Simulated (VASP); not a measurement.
# TaO2: single point with PBE

TaO2:

```
Ta O
1.0
     5.00715    0.00000    0.00000
     0.00000    5.00715    0.00000
     0.00000    0.00000    2.87610
Ta O
2 4
Direct
  0.50000 0.50000 0.00000
  0.00000 0.00000 0.50000
  0.78528 0.78528 0.00000
  0.21472 0.21472 0.00000
  0.28528 0.71472 0.50000
  0.71472 0.28528 0.50000
```

The cell comes from a database or a generator and needn't be the stable form of this composition.

| Item | Value |
| --- | --- |
| Program | VASP 6.6.1 |
| Task | single point |
| Functional | PBE |
| Potentials or basis | VASP PAW PBE potentials, release 64 (Ta, O) |
| Cutoff | 900 eV |
| k mesh | 7 × 7 × 11 |
| Occupations | gaussian, width 0.02 eV |
| Spin | no spin polarisation |

- Pressure: -1.1 GPa
- Largest force: 0.195 eV/Å
- Band gap on the k mesh: none (metal or under the smearing width)

Forces in eV/Å, atoms in the order of the input:
```
Ta   0.000  0.000  0.000
Ta   0.000  0.000  0.000
O    0.138  0.138  0.000
O   -0.138 -0.138  0.000
O    0.138 -0.138  0.000
O   -0.138  0.138  0.000
```

Levels at points of the mesh, in eV from the Fermi level:
```tsv
k point	band 14	band 15	band 16	band 17	band 18	band 19	band 20	band 21
(0.00, 0.00, 0.00)	-3.85	-3.58	-3.06	-1.73	-1.37	0.45	1.70	1.70
```

It took 3.5 min on 1 thread of Intel(R) Xeon(R) Platinum 8375C CPU @ 2.90GHz (Ice Lake) (shared host), peak memory 0.37 GiB.

Spin-orbit coupling is left out, which matters for the levels of Ta.
